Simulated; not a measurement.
# NbIr$_{3}$: how the plane-wave cutoff moves the results

Level of theory: DFT PBEsol, scalar-relativistic, plane waves, PAW.

```
Nb Ir
1.0
     3.89086    0.02149    0.00354
     0.02149    3.91676   -0.02955
     0.00354   -0.02955    3.91085
Nb Ir
1 3
Direct
  0.00896 0.99778 0.00664
  0.98224 0.51034 0.50772
  0.49880 0.03201 0.48740
  0.51723 0.49813 0.99707
```

- Γ-centred k-mesh: 8×8×8
- occupation rule: Gaussian smearing, 0.1 eV
- spin treatment: unpolarised
- valence charge of the PAW sets: Nb 13, Ir 17

The atoms are held and the plane-wave cutoff is swept. Energies are extrapolated to zero smearing and count from the reference run, 600 eV. The cell was strained and its atoms displaced at random, so that forces don't vanish. Spin–orbit coupling is left out. Pressure is positive in compression and holds a correction for the finite cutoff (Pulay stress).

```csv
cutoff (eV),ΔE (meV/atom),P (GPa),largest change of a force component (eV/Å),plane waves at Γ
200,8297,-6.77,1.400,389
250,1280,1.24,0.220,515
300,141,-4.34,0.045,737
350,9.89,-3.86,0.001,897
420,2.03,-3.81,0.002,1193
600,0.00,-3.83,0.000,1969
```

Cost: 6 timed runs behind this (PBEsol single point; inputs of 4 atoms) needed 10 to 33 s of wall time each (median 14 s), on 2 threads (processor not recorded). The program was a development build.
